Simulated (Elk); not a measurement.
An Elk run on EuZn with settings drawn from a wide range, so not all are converged; totals and levels move with the basis, and no second program has checked them. All numbers below come from DFT, AM05, all-electron APW+lo, Dirac cores, scalar-relativistic bands with second-variational spin-orbit coupling (Elk 11.2.3 with local patches). Elk's input is in atomic units.

Command: `OMP_NUM_THREADS=1 elk` The run took 0.02 s on 1 thread of AMD EPYC 9R14 (Zen 4), with other jobs on the host, peak memory 0.03 GiB.

```
tasks
  0
  110
  115
  15
  10
  21

xctype
  30

rgkmax
  8.5

gmaxvr
  18

lmaxapw
  10

lmaxo
  6

lmaxi
  3

nrmtscf
  2

nempty
  6

epspot
  1e-05

epsengy
  1e-05

maxscl
  100

swidth
  0.004

stype
  3

lradstp
  2

mixtype
  3

hmaxvr
  6

reducebf
  0.5

spinpol
  .true.

cmagz
  .true.

tforce
  .true.

spinorb
  .true.

sppath
  './'

avec
  7.38307123299 0.00000000000 0.00000000000
  0.00000000000 7.38307123299 0.00000000000
  0.00000000000 0.00000000000 7.38307123299

atoms
  2
  'Eu.in'
  1
  0.000000000000 0.000000000000 0.000000000000   0.000 0.000 -0.200
  'Zn.in'
  1
  0.500000000000 0.500000000000 0.500000000000   0.000 0.000 0.000

ngridk
  6 6 6

wplot
  120 100 1
  -0.55 0.3

plot1d
  8 30
  0.0000000000 0.0000000000 0.0000000000
  0.0000000000 0.5000000000 0.0000000000
  0.5000000000 0.5000000000 0.0000000000
  0.0000000000 0.0000000000 0.0000000000
  0.5000000000 0.5000000000 0.5000000000
  0.0000000000 0.5000000000 0.0000000000
  0.5000000000 0.5000000000 0.5000000000
  0.5000000000 0.5000000000 0.0000000000
```

Muffin-tin radii in the species files: Zn 2.40, Eu 2.80 bohr.

The cell comes from COD entry 1524569, which wasn't checked; take it as a given geometry. The listed cell was then made from it by scaling, straining or moving an atom.

Q: What does the run give?

A: It refused before any iteration.
```
Error(init0): requested spin-polarised run with spin-unpolarised
 exchange-correlation functional
```
